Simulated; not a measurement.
The crystal of ZrSiRu (P-62m), relaxed at this level, has 16.04 Å³/atom and no gap on the mesh:

```cif
data_structure
_symmetry_space_group_name_H-M 'P-62m'
_symmetry_Int_Tables_number 189
_cell_length_a 6.6983
_cell_length_b 6.6983
_cell_length_c 3.7153
_cell_angle_alpha 90.000
_cell_angle_beta 90.000
_cell_angle_gamma 120.000
_cell_volume 144.36
loop_
_atom_site_label
_atom_site_type_symbol
_atom_site_symmetry_multiplicity
_atom_site_Wyckoff_symbol
_atom_site_fract_x
_atom_site_fract_y
_atom_site_fract_z
_atom_site_occupancy
Zr1 Zr 3 g 0.58536 0.00000 0.50000 1
Si1 Si 1 b 0.00000 0.00000 0.50000 1
Si2 Si 2 c 0.33333 0.66667 0.00000 1
Ru1 Ru 3 f 0.24445 0.00000 0.00000 1
```

Cells of 15 atoms of this composition were thrown in at random at the volumes given and pushed apart as soft spheres, like charges further apart, which can already order a small cell. Each cell was relaxed without symmetry on coarser meshes and computed once more; the crystal stands on its own mesh of 6×6×10. Computed with DFT PBE, scalar-relativistic, plane waves, PAW.

Settings: cutoff 420 eV, Γ-centred mesh 5×5×6 on the computed 15-atom cell, Gaussian smearing of 0.10 eV; no spin polarisation. Other cells take the settings in the table.

The relaxation ran on 2×2×2 (shifted) k points with a smearing of 0.1 eV.

Task: Where do the relaxations end?

Result: One draw a row:

```
start V/V(crystal) E − E(crystal) (meV/atom) final V/V(crystal) gap on mesh (eV) space group at 0.1 Å  k mesh P (GPa) largest force (eV/Å)
              1.00                        452               1.044              0.00                    Cm   5×5×6      0.2                  0.29
              1.00                        462               1.046              0.00                    P1   5×5×6      0.1                  0.22
              1.08                        446               1.031              0.00                    P1   6×5×6      0.1                  0.29
```

Cost: 6 runs of about 18 core-minutes in all (earlier runs that led there not counted), on Intel Xeon 6975P-C (Granite Rapids) (shared hosts).